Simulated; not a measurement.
# ZrPt3, one cell by several methods

```yaml
crystal:
  lattice:
    - [3.99000, 0.00000, 0.00000]
    - [0.00000, 3.99000, 0.00000]
    - [0.00000, 0.00000, 3.99000]
  atoms:
    - { symbol: Zr, position: [0.00000, 0.00000, 0.00000] }
    - { symbol: Pt, position: [0.00000, 0.50000, 0.50000] }
    - { symbol: Pt, position: [0.50000, 0.00000, 0.50000] }
    - { symbol: Pt, position: [0.50000, 0.50000, 0.00000] }
```

Atom numbers follow the list: Zr1, Pt2, Pt3, Pt4.

The geometry is COD entry 1522858, unchecked; take it as a test cell.

No spin–orbit coupling, which matters for the heavy atoms here.

Levels of theory: DFT, LDA, PAW with the program's default frozen-core files, scalar-relativistic; DFT, LDA, all-electron LAPW, scalar-relativistic.

For PAW: a Γ-centred 9×9×9 k mesh, Fermi–Dirac smearing of 0.08 eV, cutoff 420 eV, no spin polarisation; the PAW files were made with PBE, and the program remakes their frozen cores for this functional. LAPW targets a basis error of 1 meV/atom. The runs share mesh, smearing and spin set-up. Plane-wave (PAW) pressures include the program's estimate of the Pulay term.

Stress and pressure are positive in compression.

Levels count from the Fermi level.

PAW results:

```csv
quantity,PAW
pressure (GPa),-3.57
highest filled level at X (eV),-0.075
lowest empty level at X (eV),1.227
highest filled level at R (eV),-0.417
lowest empty level at R (eV),1.341
highest filled level at M (eV),-2.647
lowest empty level at M (eV),0.672
```

(1) What does LAPW (all electrons) give for the same quantities?

## Answers

(1) 
| quantity | LAPW |
| --- | --- |
| pressure (GPa) | -3.55 |
| highest filled level at X (eV) | -0.075 |
| lowest empty level at X (eV) | 1.230 |
| highest filled level at R (eV) | -0.418 |
| lowest empty level at R (eV) | 1.342 |
| highest filled level at M (eV) | -2.648 |
| lowest empty level at M (eV) | 0.673 |

Cost: of two timed runs behind this (inputs of 4 atoms), the shorter took 29 s of wall time and the longer 3.9 min, on one thread of Arm Neoverse V1. Launch command: `dft run input.yaml --threads 1 --pin off --max-ram 4096MiB --backend cpu --events-out ev --progress --plain --runs-dir out`. The hosts were shared, and the program was a development build.
